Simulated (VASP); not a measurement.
# ZnCl2 in VASP: one cell, several levels of theory, part 2 of 2

VASP 6.6.1, plane waves, PAW. Earlier steps stand in the parts before.

## Step 3: r2SCAN at this geometry

The COD entry's cell or inner coordinates are ideal or old and differ from later refinements, so a difference from it is no clean test against experiment.

Contents of INCAR:

```
ENCUT = 520.000000
SIGMA = 0.010000
EDIFF = 1.00e-07
ALGO = Normal
METAGGA = R2SCAN
PREC = Accurate
IBRION = -1
ISIF = 2
ISMEAR = 0
NBANDS = 20
NELM = 120
NSW = 0
LASPH = .TRUE.
LCHARG = .FALSE.
LWAVE = .FALSE.
LREAL = .FALSE.
```

Contents of KPOINTS:

```
KPOINTS created by Atomic Simulation Environment
0
Gamma
8 8 8
0 0 0
```

Contents of KPOINTS_OPT:

```
special points
10
Reciprocal
0.0000000000 0.0000000000 0.0000000000 1
0.5000000000 0.5000000000 0.5000000000 1
0.8127662970 0.1872337030 0.5000000000 1
0.5000000000 -0.1872337030 0.1872337030 1
0.5000000000 0.0000000000 0.0000000000 1
0.3436168515 -0.3436168515 0.0000000000 1
0.6563831485 0.0000000000 0.3436168515 1
0.5000000000 0.0000000000 0.5000000000 1
0.4479170000 0.4895830000 0.4895830000 1
0.0000000000 0.5000000000 0.5000000000 1
```

Contents of POSCAR:

```
Zn Cl
 1.0000000000000000
     1.7368721530651425    1.0027836051201255    5.8722851096999999
    -1.7368721530651425    1.0027836051201255    5.8722851096999999
     0.0000000000000000   -2.0055672102402498    5.8722851096999999
 Zn  Cl
   1   2
Cartesian
  0.0000000000000000 -0.0000000000000000  0.0000000000000000
 -0.0000000000000000  0.0000000000000003  4.4853086439910266
  0.0000000000000001  0.0000000000000012 13.1315466851089759
```

Launch:

```bash
$ mpirun -np 1 vasp_std
```

Standard output, without the iteration lines:

```text
POSCAR found type information on POSCAR ZnCl
 POSCAR found :  2 types and       3 ions
 -----------------------------------------------------------------------------
|                                                                             |
|                                                                             |
|     You enforced a specific xc type in the INCAR file but a different       |
|     I HOPE YOU KNOW WHAT YOU ARE DOING!                                     |
|                                                                             |
 -----------------------------------------------------------------------------

 LDA part: xc-table for (None), standard interpolation
 POSCAR, INCAR and KPOINTS ok, starting setup
 FFT: planning ... GRIDC
 FFT: planning ... GRID_SOFT
 FFT: planning ... GRID
 WAVECAR not read
 entering main loop
 Start KPOINTS_OPT (optional k-point list driver)
k-point batch [1-10\10]
```

OSZICAR:

```text
N       E                     dE             d eps       ncg     rms          rms(c)
DAV:   1     0.176318036513E+03    0.17632E+03   -0.12980E+04  2616   0.146E+03
DAV:   2    -0.101885201360E+02   -0.18651E+03   -0.17665E+03  2828   0.321E+02
DAV:   3    -0.297922085404E+02   -0.19604E+02   -0.19464E+02  3056   0.105E+02
DAV:   4    -0.301790844702E+02   -0.38688E+00   -0.38636E+00  3176   0.154E+01
DAV:   5    -0.301844270624E+02   -0.53426E-02   -0.53420E-02  3044   0.183E+00    0.840E+00
DAV:   6    -0.249413346833E+02    0.52431E+01   -0.18238E+00  2920   0.413E+01    0.660E+00
DAV:   7    -0.249206509408E+02    0.20684E-01   -0.71398E-01  2988   0.108E+01    0.329E+00
DAV:   8    -0.249365964740E+02   -0.15946E-01   -0.31722E-02  2992   0.224E+00    0.111E+00
DAV:   9    -0.249352525344E+02    0.13439E-02   -0.88952E-03  3408   0.122E+00    0.220E-01
DAV:  10    -0.249353914016E+02   -0.13887E-03   -0.14637E-03  2844   0.292E-01    0.114E-01
DAV:  11    -0.249354513607E+02   -0.59959E-04   -0.44391E-05  3016   0.681E-02    0.687E-02
DAV:  12    -0.249354949209E+02   -0.43560E-04   -0.29247E-05  2784   0.446E-02    0.113E-02
DAV:  13    -0.249355029178E+02   -0.79969E-05   -0.32191E-06  2896   0.257E-02    0.851E-03
DAV:  14    -0.249354990711E+02    0.38468E-05   -0.89697E-07  3528   0.131E-02    0.317E-03
DAV:  15    -0.249355002610E+02   -0.11899E-05   -0.23669E-07  2148   0.109E-02    0.248E-03
DAV:  16    -0.249354999753E+02    0.28570E-06   -0.21299E-08  1512   0.141E-03    0.107E-03
DAV:  17    -0.249354994856E+02    0.48965E-06   -0.14499E-08  1432   0.204E-03    0.197E-04
DAV:  18    -0.249354996539E+02   -0.16826E-06   -0.25668E-09  1404   0.112E-03    0.699E-05
DAV:  19    -0.249354997428E+02   -0.88954E-07   -0.71879E-10  1392   0.233E-04
   1 F= -.24935500E+02 E0= -.24935500E+02  d E =-.304536E-26
       N       E                     dE             ncg
DAV:   1     0.315231942777E+04   -0.65523E+04      400
DAV:   2     0.124950684840E+04   -0.19028E+04      432
DAV:   3     0.106628646022E+04   -0.18322E+03      468
DAV:   4     0.106317934765E+04   -0.31071E+01      480
DAV:   5     0.106313440005E+04   -0.44948E-01      488
DAV:   6     0.106313336048E+04   -0.10396E-02      480
DAV:   7     0.106313332807E+04   -0.32410E-04      500
DAV:   8     0.106313332691E+04   -0.11569E-05      512
DAV:   9     0.106313332687E+04   -0.37254E-07      368
```

From OUTCAR:

```text
k-points           NKPTS =     65   k-points in BZ     NKDIM =     65   number of bands    NBANDS=     20

   NELECT =      26.0000    total number of electrons

   dimension x,y,z NGX =    48 NGY =   48 NGZ =   48
   dimension x,y,z NGXF=    96 NGYF=   96 NGZF=   96

  energy-cutoff  :      520.00
  volume of cell :       61.37
      direct lattice vectors                 reciprocal lattice vectors
     1.736872153  1.002783605  5.872285110     0.287873808  0.166204020  0.056763820
    -1.736872153  1.002783605  5.872285110    -0.287873808  0.166204020  0.056763820
     0.000000000 -2.005567210  5.872285110     0.000000000 -0.332408041  0.056763820

 k-points in reciprocal lattice and weights: KPOINTS created by Atomic Simulation Env
   0.00000000  0.00000000  0.00000000       0.002
   0.12500000  0.00000000  0.00000000       0.012
   0.25000000  0.00000000  0.00000000       0.012
   0.37500000  0.00000000 -0.00000000       0.012
   0.50000000  0.00000000  0.00000000       0.006
   0.12500000  0.12500000  0.00000000       0.012
   0.25000000  0.12500000  0.00000000       0.023
   0.37500000  0.12500000  0.00000000       0.023
[... 57 more k-points ...]

 E-fermi :   0.3988

 k-point     1 :       0.0000    0.0000    0.0000
  band No.  band energies     occupation
      1     -14.9012      2.00000
      2     -13.8729      2.00000
      3      -5.0750      2.00000
      4      -4.9532      2.00000
      5      -4.9532      2.00000
      6      -4.4374      2.00000
      7      -4.4374      2.00000
      8      -3.3468      2.00000
      9      -0.1558      2.00000
     10      -0.1558      2.00000
     11      -0.1369      2.00000
     12       0.2529      2.00000
     13       0.2529      2.00000
     14       5.4527      0.00000
     15       7.6847      0.00000
     16      10.3917      0.00000
     17      10.3917      0.00000
     18      12.3484      0.00000
     19      13.2901      0.00000
     20      13.2902      0.00000

 k-point     2 :       0.1250    0.0000    0.0000
  band No.  band energies     occupation
      1     -14.7813      2.00000
      2     -13.8295      2.00000
      3      -4.9880      2.00000
      4      -4.9318      2.00000
      5      -4.9266      2.00000
      6      -4.4646      2.00000
      7      -4.4453      2.00000
      8      -3.3332      2.00000
      9      -0.8449      2.00000
     10      -0.3572      2.00000
     11      -0.3061      2.00000
     12      -0.0636      2.00000
     13       0.2231      2.00000
     14       6.0472      0.00000
     15       8.3515      0.00000
     16       9.5936      0.00000
     17      10.7235      0.00000
     18      12.3703      0.00000
     19      12.9450      0.00000
     20      13.4454      0.00000

 k-point     3 :       0.2500    0.0000    0.0000
  band No.  band energies     occupation
      1     -14.4618      2.00000
      2     -13.7311      2.00000
      3      -4.9500      2.00000
      4      -4.8805      2.00000
      5      -4.6941      2.00000
      6      -4.5776      2.00000
      7      -4.4359      2.00000
      8      -3.3335      2.00000
      9      -1.9861      2.00000
     10      -1.2749      2.00000
     11      -0.7972      2.00000
     12      -0.1407      2.00000
     13       0.1319      2.00000
     14       6.5776      0.00000
     15       8.6539      0.00000
     16      10.2020      0.00000
     17      11.2940      0.00000
     18      11.3637      0.00000
     19      12.1310      0.00000
     20      13.2605      0.00000

 k-point     4 :       0.3750    0.0000   -0.0000
  band No.  band energies     occupation
      1     -14.0664      2.00000
      2     -13.6686      2.00000
      3      -4.9505      2.00000
      4      -4.8703      2.00000
      5      -4.7762      2.00000
      6      -4.4539      2.00000
      7      -4.3714      2.00000
      8      -3.4343      2.00000
      9      -2.8610      2.00000
     10      -1.7679      2.00000
     11      -1.2111      2.00000
     12      -0.3287      2.00000
     13       0.0381      2.00000
     14       6.1828      0.00000
     15       8.7406      0.00000
     16      10.4195      0.00000
     17      10.8722      0.00000
     18      11.4840      0.00000
     19      11.8999      0.00000
     20      13.4141      0.00000

 k-point     5 :       0.5000    0.0000    0.0000
  band No.  band energies     occupation
      1     -13.7970      2.00000
      2     -13.7340      2.00000
      3      -5.1170      2.00000
      4      -4.8763      2.00000
      5      -4.7336      2.00000
      6      -4.3306      2.00000
      7      -4.3267      2.00000
      8      -3.4796      2.00000
      9      -3.3092      2.00000
     10      -1.7078      2.00000
     11      -1.3807      2.00000
     12      -0.4991      2.00000
     13       0.0003      2.00000
     14       5.9554      0.00000
     15       8.6418      0.00000
     16      10.2359      0.00000
     17      10.4771      0.00000
     18      11.4798      0.00000
     19      12.6174      0.00000
     20      13.3662      0.00000

 k-point     6 :       0.1250    0.1250    0.0000
  band No.  band energies     occupation
      1     -14.7756      2.00000
      2     -13.8375      2.00000
      3      -4.9611      2.00000
      4      -4.9493      2.00000
      5      -4.9266      2.00000
      6      -4.4649      2.00000
      7      -4.4450      2.00000
      8      -3.3171      2.00000
      9      -0.8821      2.00000
     10      -0.3781      2.00000
     11      -0.3604      2.00000
     12      -0.0031      2.00000
     13       0.2471      2.00000
     14       6.0763      0.00000
     15       8.3221      0.00000
     16       9.5480      0.00000
     17      10.7609      0.00000
     18      12.5145      0.00000
     19      12.9005      0.00000
     20      13.3031      0.00000

 k-point     7 :       0.2500    0.1250    0.0000
  band No.  band energies     occupation
      1     -14.5512      2.00000
      2     -13.7709      2.00000
      3      -4.9393      2.00000
      4      -4.9011      2.00000
      5      -4.7758      2.00000
      6      -4.5047      2.00000
      7      -4.4633      2.00000
      8      -3.3050      2.00000
      9      -1.5575      2.00000
     10      -1.3152      2.00000
     11      -0.5039      2.00000
     12      -0.1153      2.00000
     13       0.0837      2.00000
     14       6.6429      0.00000
     15       9.0274      0.00000
     16       9.3705      0.00000
     17      10.9428      0.00000
     18      11.9140      0.00000
     19      12.5731      0.00000
     20      13.1952      0.00000

 k-point     8 :       0.3750    0.1250    0.0000
  band No.  band energies     occupation
      1     -14.1912      2.00000
      2     -13.6851      2.00000
      3      -4.9095      2.00000
      4      -4.8830      2.00000
      5      -4.6367      2.00000
      6      -4.5656      2.00000
      7      -4.4304      2.00000
      8      -3.4133      2.00000
      9      -2.3438      2.00000
     10      -1.9037      2.00000
     11      -1.0396      2.00000
     12      -0.4675      2.00000
     13       0.0369      2.00000
     14       6.5918      0.00000
     15       9.4110      0.00000
     16      10.3021      0.00000
     17      10.6747      0.00000
     18      11.2010      0.00000
     19      12.4044      0.00000
     20      12.5669      0.00000

 k-point     9 :       0.5000    0.1250    0.0000
  band No.  band energies     occupation
      1     -13.8511      2.00000
      2     -13.6811      2.00000
      3      -4.9976      2.00000
      4      -4.8787      2.00000
      5      -4.7221      2.00000
      6      -4.4158      2.00000
      7      -4.3670      2.00000
      8      -3.5280      2.00000
      9      -3.0078      2.00000
     10      -1.8567      2.00000
     11      -1.5961      2.00000
     12      -0.4264      2.00000
     13      -0.1839      2.00000
     14       6.2735      0.00000
     15       9.3560      0.00000
     16      10.0915      0.00000
     17      10.7224      0.00000
     18      11.0468      0.00000
     19      12.5830      0.00000
     20      13.3416      0.00000

 k-point    10 :      -0.3750    0.1250    0.0000
  band No.  band energies     occupation
      1     -13.8729      2.00000
      2     -13.6582      2.00000
      3      -4.9998      2.00000
      4      -4.8731      2.00000
      5      -4.7009      2.00000
      6      -4.4172      2.00000
      7      -4.3652      2.00000
      8      -3.5080      2.00000
      9      -3.0476      2.00000
     10      -1.9267      2.00000
     11      -1.6137      2.00000
     12      -0.4565      2.00000
     13      -0.0646      2.00000
     14       6.2689      0.00000
     15       9.2510      0.00000
     16      10.2962      0.00000
     17      10.7805      0.00000
     18      11.0545      0.00000
     19      12.4341      0.00000
     20      13.4872      0.00000

[... the tables of k-points 11 to 65 left out ...]

  Total        1.1936919      1.1936919      0.3488301     -0.0000000      0.0000000      0.0000000
  in kB       31.1651618     31.1651618      9.1073313     -0.0000000      0.0000000      0.0000000
  external PRESSURE =      23.8125516 kB  Pullay stress =       0.0000000 kB

 POSITION                                       TOTAL-FORCE (eV/Angst)
 -----------------------------------------------------------------------------------
      0.00000      0.00000      0.00000         0.000000     -0.000000     -0.000000
      0.00000      0.00000      4.48531         0.000000      0.000000      0.001148
      0.00000      0.00000     13.13155         0.000000     -0.000000     -0.001148
 -----------------------------------------------------------------------------------
    total drift:                                0.000000      0.000000     -0.000000

  FREE ENERGIE OF THE ION-ELECTRON SYSTEM (eV)
  ---------------------------------------------------
  free  energy   TOTEN  =       -24.9354997428 eV

  energy  without entropy=      -24.9354997428  energy(sigma->0) =      -24.93549974
```

Hardware: 1 MPI rank of Intel Xeon Platinum 8488C, shared host.

The levels at the points of KPOINTS_OPT are read from vasprun.xml.

Band energies at the special points (eV, zero at the top of v, the last band that the electrons fill by count):

```csv
point,v−1,v,c,c+1
Γ,-0.08,-0.08,5.12,7.36
T,0.00,0.00,6.21,7.48
H_2,-0.68,-0.62,6.05,8.75
H_0,-0.68,-0.62,6.05,8.75
L,-0.83,-0.33,5.63,8.31
S_0,-0.68,-0.64,6.07,8.93
S_2,-0.68,-0.64,6.07,8.93
```

Gap with r2SCAN: 4.95 eV, valence top at (0.45, 0.49, 0.49), conduction bottom at F. Least direct gap: 5.10 eV. The pressure is 2.38 GPa; the forces vanish within 0.01 eV/Å.

## Step 4: Summary

The summary covers parts 1 to 2.

```
 level  gap (eV)  pressure (GPa)  largest force (eV/Å)  unnamed: gap (eV)  unnamed: pressure (GPa)  unnamed: force (eV/Å)
   PBE      4.36            4.48                 0.146              4.36                    4.43                 0.128
r2SCAN      4.95            2.38                 0.001              4.94                    2.37                 0.019
```

**Reading.** The gap spans 4.36 eV (PBE) to 4.95 eV (r2SCAN). The pressure is highest with PBE (4.5 GPa) and lowest with r2SCAN (2.4 GPa), which orders the cells that they would relax to. Forces up to 0.15 eV/Å (PBE) show atoms off their equilibrium places at that level; the least is 0.001 eV/Å (r2SCAN). The two programs agree on the gap within 0.02 eV, far less than the spread between functionals. The two codes have different PAW datasets and cutoffs.

Wall times with 3 atoms in the input: PBE single point, 3.7 min; r2SCAN single point, 15 min. They ran on one MPI rank of Intel Xeon Platinum 8488C. This isn't a like-for-like benchmark. The machines were shared, so the times are rough.
